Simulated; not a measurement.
HfCl4 on a (111) slab of Al (Fm-3m (No. 225)), 3 planes, outer planes Al (top) and Al (bottom), 1 a cell of 61.8 Å², relaxed and still whole (its atoms last):

```
CELL_PARAMETERS angstrom
8.44864 0.00000 0.00000
-4.22432 7.31673 0.00000
0.00000 0.00000 25.99926
ATOMIC_POSITIONS crystal
Al 0.22222 0.11111 0.30770
Al 0.22222 0.44444 0.30770
Al 0.22222 0.77778 0.30770
Al 0.55556 0.11111 0.30770
Al 0.55556 0.44444 0.30770
Al 0.55556 0.77778 0.30770
Al 0.88889 0.11111 0.30770
Al 0.88889 0.44444 0.30770
Al 0.88889 0.77778 0.30770
Al 0.44420 0.22429 0.39946
Al 0.44335 0.55353 0.39904
Al 0.44795 0.88979 0.39936
Al 0.77868 0.22090 0.39937
Al 0.78022 0.55496 0.39891
Al 0.77959 0.89063 0.39898
Al 0.11409 0.22355 0.39951
Al 0.11115 0.55556 0.39951
Al 0.11051 0.88622 0.39966
Al 0.66965 0.33504 0.48957
Al 0.66918 0.66701 0.48992
Al 0.67021 0.00002 0.49269
Al 0.00245 0.33396 0.49128
Al 0.00041 0.66565 0.49535
Al 0.00057 0.99970 0.48975
Al 0.33629 0.33565 0.49422
Al 0.33633 0.66641 0.48975
Al 0.33532 0.00013 0.48847
Hf 0.32332 0.99538 0.60447
Cl 0.34296 0.28806 0.60033
Cl 0.30427 0.98607 0.69422
Cl 0.60241 0.99027 0.60239
Cl 0.03642 0.71216 0.59783
```

Theory: DFT PBE+D3(BJ), scalar-relativistic, plane waves, PAW. Cutoff 420 eV; k points 3×3×1 on the computed 32-atom cell (Γ-centred); Gaussian smearing, width 0.10 eV; no spin polarisation. The cell repeats along c with a dipole correction in the vacuum.

It binds with 0.74 eV a molecule against the clean slab and the free molecule (no zero-point or thermal terms); its shortest contact is Cl–Al 2.69 Å. Take first-order desorption with no barrier to adsorption, no reaction on the face and an assumed prefactor of 10^13 s⁻¹.

Q: How long does a molecule stay at 473 K?

A: τ = ν⁻¹·exp(E/k_BT) with k_BT = 0.0408 eV: E/k_BT = 18.2, so τ ≈ 8×10^-6 s. At about one hit a site a second (10⁻⁶ mbar) the coverage is near τ × 1 s⁻¹, so a layer needs roughly 1×10^-1 mbar.

Q: Where does its peak lie in a desorption experiment heated at 1 K/s?

A: The peak obeys E/(k_B·T_p²) = (ν/β)·exp(−E/k_BT_p). Solving gives T_p ≈ 268 K (E/k_BT_p = 32.1). An error of 0.1 eV in E moves it by about 36 K, and larger molecules have larger prefactors, which lowers it.

Q: Is this physisorption or chemisorption?

A: The tightest contact, Hf–Al 3.02 Å, is 1.02 times the sum of covalent radii, and deformation and lateral interaction add up to +0.74 eV. This is chemisorption.

The molecule may also break up before it leaves, which wasn't tried.

Spin polarisation was left out, and a magnetic state may lie lower.

Wall times, where recorded: PBE+D3(BJ) cell relaxation, 2.6 s on 2 threads; PBE+D3(BJ) single point (3 runs, 5 to 32 atoms), 7.8 to 21 s each on 4 threads; PBE+D3(BJ) relaxation (4 runs, 5 to 32 atoms), 11 s to 5 min each on 4 threads. They ran on various Arm Neoverse and Intel Xeon processors. Launch command of the longest: `dft run input.yaml --threads 4 --pin off --max-ram 10240MiB --backend cpu --events-out ev --progress --plain --runs-dir out`. The times give a sense of scale, and aren't a controlled comparison. The hosts were shared, so the times are rough. The program was a development build.
